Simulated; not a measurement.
**TaRu: frozen-core PAW against all-electron methods**

```
Ta Ru
1.0
     3.11288    0.00000    0.00000
     0.00000    3.11288    0.00000
     0.00000    0.00000    3.45547
Ta Ru
1 1
Direct
  0.50000 0.50000 0.50000
  0.00000 0.00000 0.00000
```

Atom numbers follow the list: Ta1, Ru2.

The cell is COD entry 1523017, as deposited and not checked against the literature; nothing was relaxed. The listed cell was then made from it by scaling, straining or moving an atom.

Spin polarisation is left out, and whether a magnetic state lies lower isn't shown here.

No spin–orbit coupling, which matters for the heavy atoms here.

Levels of theory: DFT, PBE, PAW with the program's default frozen-core files, scalar-relativistic; DFT, PBE, all-electron PAW with datasets made for the crystal, scalar-relativistic; DFT, PBE, all-electron LAPW, scalar-relativistic.

For PAW: a Γ-centred 11×11×10 k mesh, Fermi–Dirac smearing of 0.05 eV, cutoff 420 eV, no spin polarisation. The crystal-made all-electron datasets (AE datasets) take a cutoff of 260 eV at this cell. LAPW targets a basis error of 0.5 meV/atom. The runs share mesh, smearing and spin set-up. Plane-wave (PAW) pressures include the program's estimate of the Pulay term.

Stress and pressure are positive in compression.

The change that made this cell: volume scaled by 1.06.

No spin–orbit coupling: at heavy atoms the gradients can be off by tens of per cent for that reason.

In a metal, gradients converge slowly with the k mesh: the values move by tens of per cent from one mesh to another, at times in sign, so only the comparison on one mesh counts.

| quantity | PAW | AE datasets | LAPW |
| --- | --- | --- | --- |
| pressure (GPa) | -10.39 | -10.26 | -10.26 |
| stress xx (GPa) | -10.96 | -10.85 | -10.85 |
| stress zz (GPa) | -9.23 | -9.09 | -9.09 |
| field gradient Vzz at Ta1 (10²¹ V/m²) | 2.28 | 2.18 | – |
| field gradient Vzz at Ru2 (10²¹ V/m²) | 0.53 | 0.62 | – |

PAW's pressure differs from the LAPW value by -0.12 GPa. Datasets made for the crystal and LAPW share parts of one code, so their agreement isn't an independent check.

Time and hardware: 3 timed runs behind this (inputs of 2 atoms) took 7.7 to 78 s of wall time each, on one thread of Arm Neoverse V1. Launch command: `dft run input.yaml --threads 1 --pin off --max-ram 2048MiB --backend cpu --events-out ev --progress --plain --runs-dir out`. The hosts were shared with other jobs. The program was a development build.
